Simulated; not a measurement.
**HgTe (F-43m): an equation of state far from equilibrium**

Aim: energy and pressure of HgTe (F-43m) over a wide range of volumes, and a fit.

Program: an electronic-structure code. Level of theory: DFT r²SCAN, scalar-relativistic, plane waves, PAW. These are calculated values, not measurements.

The runs add the D3(BJ) dispersion term to the functional named.

## (1) The structure to begin with

It takes space group F-43m (No. 216, cubic). The conventional cell has a = 6.532 Å, b = 6.532 Å, c = 6.532 Å, α = 90.00°, β = 90.00°, γ = 90.00°. Hg (site symmetry -43m) has 4 Te at 2.83 Å as nearest neighbours. Around Te (site symmetry -43m) lie 4 Hg at 2.83 Å.

Coordinates:

```cif
data_structure
_symmetry_space_group_name_H-M 'F-43m'
_symmetry_Int_Tables_number 216
_cell_length_a 6.5319
_cell_length_b 6.5319
_cell_length_c 6.5319
_cell_angle_alpha 90.000
_cell_angle_beta 90.000
_cell_angle_gamma 90.000
_cell_volume 278.69
loop_
_atom_site_label
_atom_site_type_symbol
_atom_site_symmetry_multiplicity
_atom_site_Wyckoff_symbol
_atom_site_fract_x
_atom_site_fract_y
_atom_site_fract_z
_atom_site_occupancy
Hg1 Hg 4 a 0.00000 0.00000 0.00000 1
Te1 Te 4 d 0.25000 0.25000 0.75000 1
```

This cell comes from an earlier session at r²SCAN: 34.836 Å³/atom at 0.00 GPa, on a 10×10×10 mesh.

## (2) Volume × 0.96

input.yaml

```yaml
crystal:
  lattice:
    - [0.0, 3.2218033281, 3.2218033281]
    - [3.2218033281, 0.0, 3.2218033281]
    - [3.2218033281, 3.2218033281, 0.0]
  atoms:
    - { symbol: Hg, position: [0.0, 0.0, 0.0] }
    - { symbol: Te, position: [0.25, 0.25, 0.25] }
basis:
  ecutwfc: 500
  ecutrho_ratio: 4
kpoints:
  mp_grid: { grid: [10, 10, 10] }
hamiltonian:
  xc: r2scan
  dispersion: d3bj
scf:
  occupations: { method: gaussian, width: 0.05 }
output:
  forces: true
  stress: true
  eigenvalues: true
```

Launch:

```
dft run input.yaml --threads 1 --pin off --max-ram 2560MiB --backend cpu --events-out ev --progress --plain --runs-dir out
```

Further steps of the session: Volume × 1.04; Volume × 0.92; Volume × 0.88; Volume × 0.84; Volume × 0.8.

What does the calculation give? Wanted: range of pressure; V0; B0; B0′.

**Answer**, as computed:

```
         quantity             value
range of pressure  -1.5 to 16.7 GPa
         V0 (fit)     34.84 Å³/atom
         B0 (fit)            43 GPa
        B0′ (fit)              4.99
```

A third-order Birch-Murnaghan fit follows the points with an rms miss of 0.02 meV/atom. Symmetry fixes shape and sites, so only the volume changes. Measured bulk modulus of HgTe: 43 GPa (a printed reference work, monograph). This calculation gives 43 GPa (-0.6 %). That is within the rounding of the quoted value. The fit spans a wide range and has no temperature. The gap is zero at the larger volumes and opens under compression; semilocal functionals close small gaps early. Other structures may be lower in enthalpy at these pressures. Spin–orbit coupling is left out, though the cell holds Hg; in elements this heavy it can shift levels and gaps by tenths of an eV.

**Sources of the measured values.**

All values refer to zinc-blende HgTe, a semimetal with inverted band order.

Terahertz cyclotron resonance, measured in transmission at 40 K on epitaxial films between $\mathrm{Cd_{0.6}Hg_{0.4}Te}$ layers, gives masses of surface states, not of bulk band edges. For the bottom surface they are $0.043\,m_0$ in a partially relaxed 200 nm (013) film, $0.038\,m_0$ in a fully strained 80 nm (013) film and $0.030\,m_0$ in a fully strained 80 nm (001) film [1]. The top surface of the 200 nm film gives $0.031\,m_0$ [1]. Because the mass of a linearly dispersing state grows with the Fermi energy, differing carrier densities may explain part of this spread.

Magnetotransport and capacitance at 0.2 K on a 200 nm (013) film, strained to about 60% of full matching with CdTe, lead to an indirect bulk gap of about 3 meV, a rough estimate scaled from the gap of fully strained films [5]. This gap is a product of strain; unstrained cubic HgTe has none, since the $\Gamma_8$ states are degenerate at the zone centre.

Angle-resolved photoemission on a strained (001) film on CdTe places the conduction-band bottom about 50 meV below the Fermi level at room temperature, whereas at 40 K the band is not seen below that level [4]. The energy is therefore a band position relative to a temperature-dependent Fermi level, not a gap. The Hg $5d_{5/2}$ level has a total width of about 1 eV, which the source, supported by theory, takes as evidence of marked $p$–$d$ hybridization [4].

For the band edges at $\Gamma$, experimental values quoted from earlier work are $E(\Gamma_6)-E(\Gamma_8)=-0.29$ and $-0.30$ eV, and a spin-orbit splitting $E(\Gamma_8)-E(\Gamma_7)=0.91$ eV [2], [3]. This splitting is smaller than the value of roughly 1.1 eV that is common in band models. Warming raises $\Gamma_6$ relative to $\Gamma_8$, so the inversion weakens with temperature and a static calculation is best compared with low-temperature data.

Raman spectroscopy, also quoted from earlier work, puts the zone-centre transverse optical mode at $116\ \mathrm{cm^{-1}}$ [2], [3]. The quoted experimental elastic constants are $C_{11}=59.7$, $C_{12}=41.5$ and $C_{44}=22.6$ GPa [2], [3]; the first two lie above the commonly tabulated room-temperature values of roughly 54 and 37 GPa.

Thermopower measurements at 290 K on an n-type sintered polycrystal with $3.5\times10^{17}$ carriers per $\mathrm{cm^3}$ give $-136\ \mathrm{\mu V/K}$, against $-91\ \mathrm{\mu V/K}$ quoted for a p-type sample [2], [3]. Before annealing, the sintered disk had a density of $7.98\pm0.17\ \mathrm{g/cm^3}$, slightly below the fully dense value [2], [3]; it is not a precise test of the cell volume.

Sources

[1] "Cyclotron resonance induced photogalvanic effect in surface states of 200 nm thick strained HgTe films" (2019, arXiv:1902.02972)
[2] "Semi-metals as potential thermoelectric materials: case of HgTe" (2018, arXiv:1801.04324)
[3] "Semi-metals as potential thermoelectric materials" (2018, doi:10.1038/s41598-018-28043-3)
[4] "Topological band inversion in HgTe(001): surface and bulk signatures from photoemission" (2022, arXiv:2212.05425)
[5] "Topological surface states in thick partially relaxed HgTe film" (2018, arXiv:1811.03385)

A printed reference work, monograph reports, for a bulk crystal of HgTe: bulk modulus 43 GPa.

Timing: 7 of the runs behind this (r2SCAN+D3(BJ) single point; inputs of 2 atoms) needed 4.2 to 5.4 s of wall time each (median 4.7 s), on one thread of AMD EPYC 9R45 (Zen 5). The hosts were shared with other jobs. The program was a development build.
